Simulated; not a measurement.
An 18-atom cell of SrO₆I₂ (C2/c) from a materials database at its r2SCAN geometry, run in a PAW code at 2 levels of theory. Calculated for a static, non-magnetic cell.

The PBE+SOC input:
```yaml
crystal:
  lattice:
    - [6.005842232, -4.0111534722, -0.0058162235]
    - [6.005842232, 4.0111534722, -0.0058162235]
    - [-4.7777629659, 0.0, 6.3499542531]
  atoms:
    - { symbol: Sr, position: [0.6496539479, 0.3503460521, 0.25] }
    - { symbol: Sr, position: [0.3503460521, 0.6496539479, 0.75] }
    - { symbol: I, position: [0.7852239244, 0.8465912338, 0.7917327387] }
    - { symbol: I, position: [0.8465912338, 0.7852239244, 0.2917327387] }
    - { symbol: I, position: [0.1534087662, 0.2147760756, 0.7082672613] }
    - { symbol: I, position: [0.2147760756, 0.1534087662, 0.2082672613] }
    - { symbol: O, position: [0.2477303168, 0.9276956949, 0.5800199306] }
    - { symbol: O, position: [0.9289887857, 0.7068260792, 0.5084840897] }
    - { symbol: O, position: [0.3150287039, 0.4079005365, 0.3595751936] }
    - { symbol: O, position: [0.5920994635, 0.6849712961, 0.1404248064] }
    - { symbol: O, position: [0.9276956949, 0.2477303168, 0.0800199306] }
    - { symbol: O, position: [0.7068260792, 0.9289887857, 0.0084840897] }
    - { symbol: O, position: [0.2931739208, 0.0710112143, 0.9915159103] }
    - { symbol: O, position: [0.0723043051, 0.7522696832, 0.9199800694] }
    - { symbol: O, position: [0.4079005365, 0.3150287039, 0.8595751936] }
    - { symbol: O, position: [0.6849712961, 0.5920994635, 0.6404248064] }
    - { symbol: O, position: [0.0710112143, 0.2931739208, 0.4915159103] }
    - { symbol: O, position: [0.7522696832, 0.0723043051, 0.4199800694] }
kpoints:
  mp_grid: { grid: [4, 4, 4] }
  band_path:
    path:
      - [0.0, 0.0, 0.0]
      - [-0.42489956, 0.42489956, 0.0]
      - [-0.57510044, -0.42489956, 0.0]
      - [-0.5, -0.5, 0.0]
      - [-0.5, -0.5, 0.5]
      - [-0.734251598, -0.265748402, 0.5]
      - [-0.265748402, 0.265748402, 0.5]
      - [0.0, 0.0, 0.5]
      - [-0.5, 0.0, 0.5]
      - [0.260417, 0.260417, 0.020833]
      - [0.0, 0.5, 0.0]
      - [-0.5, 0.0, 0.0]
    npoints: 1
hamiltonian:
  xc: pbe
scf:
  occupations: { method: fixed }
  n_extra_bands: 16
magnetization:
  noncollinear: true
  spin_orbit: true
output:
  forces: true
  stress: true
  eigenvalues: true
  write_density: true
  write_potential: true
  elf: true
  volumetric_format: npy
```

Main results, then, where recorded, the levels near the gap in eV from the Fermi energy (columns number the bands from 0), one row a point of the path (Γ, C, C₂, Y₂, M₂, D, D₂, A, L₂, (0.260, 0.260, 0.021), V₂, V₂):
```
Crystal: 18 atoms, lattice volume = 305.722 Å³
Symmetry: 4 space group operations + 4 with time reversal
Magnetic group: BNS 15.86 (UNI 93)
```
```
Basis set: ecut = 420 eV, 5951 PW (Γ)
Bands: 176, of which v1, the nominal top of the filled ones, is band 160 counted from 1 (159 counted from 0)
k-points: 24 of 64
Free energy (F): -43951.373166 eV
Fermi energy:    5.575604 eV
--- Forces (eV/Å), atoms counted from 1 ---
  atom   1  Sr      0.00000      0.01038      0.00000
  atom   2  Sr      0.00000    -0.01038      0.00000
  atom   3  I       0.67285      0.51852    -0.37749
  atom   4  I       0.67285    -0.51852    -0.37749
  atom   5  I     -0.67285      0.51852      0.37749
  atom   6  I     -0.67285    -0.51852      0.37749
  atom   7  O     -0.18373    -0.58132    -0.34914
  atom   8  O     -0.34983    -0.21306      0.48002
  atom   9  O       0.54121      0.22091      0.36173
  atom  10  O     -0.54121      0.22091    -0.36173
  atom  11  O     -0.18373      0.58132    -0.34914
  atom  12  O     -0.34983      0.21306      0.48002
  atom  13  O       0.34983    -0.21306    -0.48002
  atom  14  O       0.18373    -0.58132      0.34914
  atom  15  O       0.54121    -0.22091      0.36173
  atom  16  O     -0.54121    -0.22091    -0.36173
  atom  17  O       0.34983      0.21306    -0.48002
  atom  18  O       0.18373      0.58132      0.34914
--- Stress (GPa, compression-positive) ---
        4.321377       0.000000       0.376029
        0.000000       4.102397       0.000000
        0.376029       0.000000       4.278669
  P = ⅓ Tr σ = 4.2341 GPa (42.341 kbar)
```

PBE+SOC gives an indirect gap of 3.49 eV, from k = (0.260, 0.260, 0.021) to V₂; the least direct gap is 3.55 eV at V₂.

r2SCAN. Against the first input these blocks differ (the band path and keys that only write files left aside):
```yaml
hamiltonian:
  xc: r2scan
scf:
  occupations: { method: fixed }
  n_extra_bands: 8
```
(magnetization left out)

```
Basis set: ecut = 500 eV, 7757 PW (Γ)
Bands: 88, of which v1, the nominal top of the filled ones, is band 80 counted from 1 (79 counted from 0)
k-points: 24 of 64
Free energy (F): -44034.420503 eV
Fermi energy:    5.211658 eV
--- Forces (eV/Å), atoms counted from 1 ---
  atom   1  Sr      0.00000      0.00024      0.00000
  atom   2  Sr      0.00000    -0.00024      0.00000
  atom   3  I       0.00320    -0.00055    -0.00190
  atom   4  I       0.00320      0.00055    -0.00190
  atom   5  I     -0.00320    -0.00055      0.00190
  atom   6  I     -0.00320      0.00055      0.00190
  atom   7  O       0.00066      0.00212    -0.00011
  atom   8  O     -0.00107    -0.00109      0.00171
  atom   9  O       0.00184      0.00005      0.00064
  atom  10  O     -0.00184      0.00005    -0.00064
  atom  11  O       0.00066    -0.00212    -0.00011
  atom  12  O     -0.00107      0.00109      0.00171
  atom  13  O       0.00107    -0.00109    -0.00171
  atom  14  O     -0.00066      0.00212      0.00011
  atom  15  O       0.00184    -0.00005      0.00064
  atom  16  O     -0.00184    -0.00005    -0.00064
  atom  17  O       0.00107      0.00109    -0.00171
  atom  18  O     -0.00066    -0.00212      0.00011
--- Stress (GPa, compression-positive) ---
        0.013792       0.000000      -0.007372
        0.000000       0.005607       0.000000
       -0.007368       0.000000       0.017873
  P = ⅓ Tr σ = 0.0124 GPa (0.124 kbar)
```
```tsv
band_76	band_77	band_78	band_79	band_80	band_81	band_82
-0.456	-0.226	-0.165	-0.016	4.213	4.356	4.870
-0.544	-0.444	-0.200	-0.067	4.149	4.487	4.705
-0.544	-0.444	-0.200	-0.067	4.149	4.487	4.705
-0.511	-0.441	-0.196	-0.068	4.151	4.483	4.673
-0.457	-0.457	-0.317	-0.317	4.613	4.613	5.076
-0.499	-0.499	-0.411	-0.411	4.645	4.645	4.920
-0.499	-0.499	-0.411	-0.411	4.645	4.645	4.920
-0.537	-0.537	-0.311	-0.311	4.728	4.728	5.112
-0.541	-0.465	-0.444	-0.391	4.791	4.898	5.032
-0.507	-0.302	-0.170	-0.002	4.077	4.556	4.624
-0.505	-0.416	-0.163	-0.059	3.959	4.469	4.778
-0.505	-0.416	-0.163	-0.059	3.959	4.469	4.778
```

r2SCAN gives an indirect gap of 3.96 eV, from Y₂–Γ (0.50 of the way from Y₂) to V₂; the least direct gap is 4.02 eV at V₂. The mean stress is close to zero (0.01 GPa).

Totals of different functionals, or with and without spin-orbit coupling, can't be compared.

Only the levels marked +SOC include spin-orbit coupling.

Cost: 5 timed runs behind this (inputs of 18 atoms) took 7.1 to 61 s of wall time each (median 16 s), on one NVIDIA H100 GPU, with 4 threads of AMD EPYC 7R13 (Zen 3). For example: PBE band structure, 7.1 s; r2SCAN single point, 8.5 s; r2SCAN relaxation, 58 s; PBE relaxation, 61 s. Each time covers all that its run computed. The hosts were shared, and the program was a development build.
